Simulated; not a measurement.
## Sb2Au: the change of energy above lowest point with volume scale

All results are calculated. Free energy against uniform scaling of the volume at fixed shape and fractions; periodic cell, basis, potentials, k mesh and filling as listed.

The cell before it is scaled or strained (space group Fm-3m, No. 225):
```
CELL_PARAMETERS angstrom
0.00000 3.32800 3.32800
3.32800 0.00000 3.32800
3.32800 3.32800 0.00000
ATOMIC_POSITIONS crystal
Sb 0.25000 0.25000 0.25000
Sb 0.75000 0.75000 0.75000
Au 0.00000 0.00000 0.00000
```

Settings of every row: functional PBE; dispersion none; potentials all-electron LAPW; k mesh 8x8x8; k shift 0x0x0; occupations gaussian; smearing width 0.05 eV; spin none.

Limits: coarse k mesh, up to 40 meV an atom off; minimum outside the range; no spin-orbit coupling, which can matter with elements this heavy.

| row | volume scale | V (Å³/atom) | energy above lowest point (meV/atom) |
| --- | --- | --- | --- |
| 1 | 0.94 | 23.099 | 175.2 |
| 2 | 0.96 | 23.59 | 126.8 |
| 3 | 0.98 | 24.082 | ? |
| 4 | 1 | 24.573 | 55.6 |
| 5 | 1.02 | 25.064 | 30.9 |
| 6 | 1.04 | 25.556 | 12.6 |
| 7 | 1.06 | 26.047 | 0 |

Question: what energy above lowest point should row 3 give?

Worked fit of energy above lowest point. Take u = (V_r/V)^(2/3) − 1 with V_r = 24.819 Å³ an atom, which is twice the finite (Eulerian) strain; such expansions in the strain, on which the Birch-Murnaghan equation of state is built, carry the rest volume and the bulk modulus. The shown rows have u = 0.04904, 0.03444, 0.00666, -0.00653, -0.01932, -0.03168. Least squares give energy above lowest point = 42.38 + 1862.8 × u + 16823 × u² + 8411 × u³ meV/atom; a parabola predicts inner rows, each left out in turn, worse (root mean square 0.18 against 0.1 meV/atom). The rows lie off it by 0.0, 0.0, 0.1, 0.0, 0.0, 0.0. The withheld row has u = 0.0203, so the fit gives 42.38 + 1862.8 × (0.0203) + 16823 × (0.0203)² + 8411 × (0.0203)³ = 87.2 meV/atom.

The calculation gave 87.3 meV/atom. The fit lies 0.1 meV/atom (0.057 % of the column's range) below it, one unit of the last digit.

Run times: 7 timed runs behind this (inputs of 3 atoms) took 29 to 30 s of wall time each (median 30 s), on one thread of Arm Neoverse V1. The hosts were shared, and the program was a development build.
